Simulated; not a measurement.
# SrZn2As2: properties at the relaxed cell

One table from this session's results is given with a row withheld; the runs are named, their logs left out.

Program: an electronic-structure code. Level of theory: DFT LDA, scalar-relativistic, plane waves, PAW. These are calculated values, not measurements.

1 further run of the same task is left out (set aside as unsound or not needed).

## The structure to begin with

The structure is trigonal, space group P-3m1 (No. 164). The conventional cell has a = 4.132 Å, b = 4.132 Å, c = 7.099 Å, α = 90.00°, β = 90.00°, γ = 120.00°. Sr (site symmetry -3m) is surrounded by 6 As at 3.06 Å. Around Zn (site symmetry 3m) lie 4 As at 2.49 to 2.55 Å. As (site symmetry 3m) has 4 Zn at 2.49 to 2.55 Å and 3 Sr at 3.06 Å as nearest neighbours.

Structure file:

```cif
data_structure
_symmetry_space_group_name_H-M 'P 1'
_symmetry_Int_Tables_number 1
_cell_length_a 4.1324
_cell_length_b 4.1324
_cell_length_c 7.0987
_cell_angle_alpha 90.000
_cell_angle_beta 90.000
_cell_angle_gamma 120.000
_cell_volume 104.98
loop_
_atom_site_label
_atom_site_type_symbol
_atom_site_fract_x
_atom_site_fract_y
_atom_site_fract_z
_atom_site_occupancy
Sr1 Sr 0.00000 0.00000 0.00000 1
Zn1 Zn 0.66667 0.33333 0.37020 1
Zn2 Zn 0.33333 0.66667 0.62980 1
As1 As 0.66667 0.33333 0.72976 1
As2 As 0.33333 0.66667 0.27024 1
```

It goes back to an entry of the Materials Project.

This cell was relaxed beforehand with the same method: volume 21.00 Å³/atom, gap on the mesh 0.32 eV.

The first run:

input.yaml reads:

```yaml
crystal:
  lattice:
    - [4.132364805, 0.0, 0.0]
    - [-2.0661824025, 3.5787328988, 0.0]
    - [0.0, 0.0, 7.0986964892]
  atoms:
    - { symbol: Sr, position: [0.0, 0.0, 0.0] }
    - { symbol: Zn, position: [0.6666666667, 0.3333333333, 0.3702014109] }
    - { symbol: Zn, position: [0.3333333333, 0.6666666667, 0.6297985891] }
    - { symbol: As, position: [0.6666666667, 0.3333333333, 0.7297594571] }
    - { symbol: As, position: [0.3333333333, 0.6666666667, 0.2702405429] }
basis:
  ecutwfc: 420
kpoints:
  mp_grid: { grid: [12, 12, 6] }
  band_path:
    path:
      - [[0.0, 0.0, 0.0], [0.5, 0.0, 0.0], [0.33333333, 0.33333333, 0.0], [0.0, 0.0, 0.0], [0.0, 0.0, 0.5], [0.5, 0.0, 0.5], [0.33333333, 0.33333333, 0.5], [0.0, 0.0, 0.5]]
      - [[0.5, 0.0, 0.5], [0.5, 0.0, 0.0]]
      - [[0.33333333, 0.33333333, 0.5], [0.33333333, 0.33333333, 0.0]]
    npoints: 14
hamiltonian:
  xc: lda
scf:
  occupations: { method: gaussian, width: 0.01 }
  n_extra_bands: 12
output:
  forces: true
  stress: true
  eigenvalues: true
  populations: true
  dos: { projected: true, de: 0.02, nscf_kmesh: { grid: [18, 18, 9] } }
  bader: true
  write_density: true
  write_potential: true
  elf: true
  volumetric_format: npy
```

Command:

```console
$ dft run input.yaml --threads 2 --pin off --max-ram 5120MiB --backend cpu --events-out ev --progress --plain --runs-dir out
```

Among the steps run: Bands, states and charges; Seeking the band edges over the whole zone; Eigenvalues a small step from each edge; The cell scaled to 0.97 of its volume; Point at V/V0 = 1.03; Volume × 0.94; Point at V/V0 = 1.06.

One of the session's tables, all rows but one given; the rest of the session is left out.

It belongs to the step «Equation of state». 

| volume (Å³/atom) | energy above the lowest point (meV/atom) | pressure (GPa) | gap on the mesh (eV) |
| --- | --- | --- | --- |
| 19.736 | 17.6 | 4.74 | 0.48 |
| 20.366 | 4.1 | 2.16 | 0.39 |
| 20.996 | 0.0 | -0.01 | 0.32 |
| 21.626 | ? | ? | ? |
| 22.256 | 14.3 | -3.44 | 0.18 |

**Question.** Estimate the row for volume (Å³/atom) = 21.626.

Worked estimate for «energy above the lowest point (meV/atom)». A straight line through the neighbours (20.996, 0.0) and (22.256, 14.3) gives 0.0 + (14.3 − 0.0) × (21.626 − 20.996) / (22.256 − 20.996) = 7.2; a parabola fitted to 3 rows on both sides gives 3.4.

The run gave: energy above the lowest point (meV/atom): 3.8; pressure (GPa): -1.86; gap on the mesh (eV): 0.25. In «energy above the lowest point (meV/atom)» the line misses by +3.4 and the parabola by -0.4.

Cost: 8 of the runs behind this (inputs of 5 atoms) took 9.8 to 66 s of wall time each (median 33 s), on 2 threads of Arm Neoverse V2. Of these: LDA fixed-volume relaxation (4 runs), 30 to 36 s each; LDA single point, 59 s; LDA cell relaxation, 66 s. Each time covers all that its run computed. The hosts were shared with other jobs. The program was a development build.
